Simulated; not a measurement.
The system is EuNi2As2.

```
CELL_PARAMETERS angstrom
-2.04372 2.04372 5.06339
2.04372 -2.04372 5.06339
2.04372 2.04372 -5.06339
ATOMIC_POSITIONS crystal
Eu 0.00000 0.00000 0.00000
As 0.36460 0.36460 0.00000
As 0.63540 0.63540 0.00000
Ni 0.25000 0.75000 0.50000
Ni 0.75000 0.25000 0.50000
```

The cell is a database's computed one.

Base run:

- Program: an electronic-structure code
- Functional: PBE
- Potentials or basis: built-in PAW
- Cutoff: 420 eV (not typed: the program's choice for these potentials)
- k mesh: 8 × 8 × 8
- Occupations: fermi-dirac, width 0.05 eV
- Spin: collinear spin, ferromagnetic start
- Starting moments: [1.7111111111, 0.0, 0.0, 0.2444444444, 0.2444444444] μB
- Fixed moment: 2.2 μB

Its results: pressure 8.2 GPa; site moments Eu +6.08; As -0.30; Ni -1.12 μB; largest force 0.502 eV/Å.

**Question.** After a change of settings the same cell gave: pressure 10.7 GPa; site moments Eu +7.06; As +0.28; Ni +1.12 μB; largest force 0.363 eV/Å. Which change was it?
A. fixed moment from 2.2 μB to 11.2 μB; moments at the start from [1.71, 0.0, 0.0, 0.24, 0.24] to [8.71, 0.0, 0.0, 1.24, 1.24]
B. fixed moment from 2.2 μB to 13.5 μB; moments at the start from [1.71, 0.0, 0.0, 0.24, 0.24] to [10.5, 0.0, 0.0, 1.5, 1.5]
C. fixed moment from 2.2 μB to 4.5 μB; moments at the start from [1.71, 0.0, 0.0, 0.24, 0.24] to [3.5, 0.0, 0.0, 0.5, 0.5]
D. fixed moment from 2.2 μB to 9 μB; moments at the start from [1.71, 0.0, 0.0, 0.24, 0.24] to [7.0, 0.0, 0.0, 1.0, 1.0]

**Answer.** A.

Caveats: the total moment is fixed, so each spin has its own Fermi level; the thresholds are loose for stress; the starting moments weren't kept (some runs).

Time and hardware: 7 timed runs behind this (PBE single point; inputs of 5 atoms) took 35 to 85 s of wall time each (median 42 s), on 2 threads of Arm Neoverse V1. Launch command: `dft run input.yaml --threads 2 --pin off --max-ram 5632MiB --backend cpu --events-out ev --progress --plain --runs-dir out`. The hosts were shared, so the times are rough. The program was a development build.
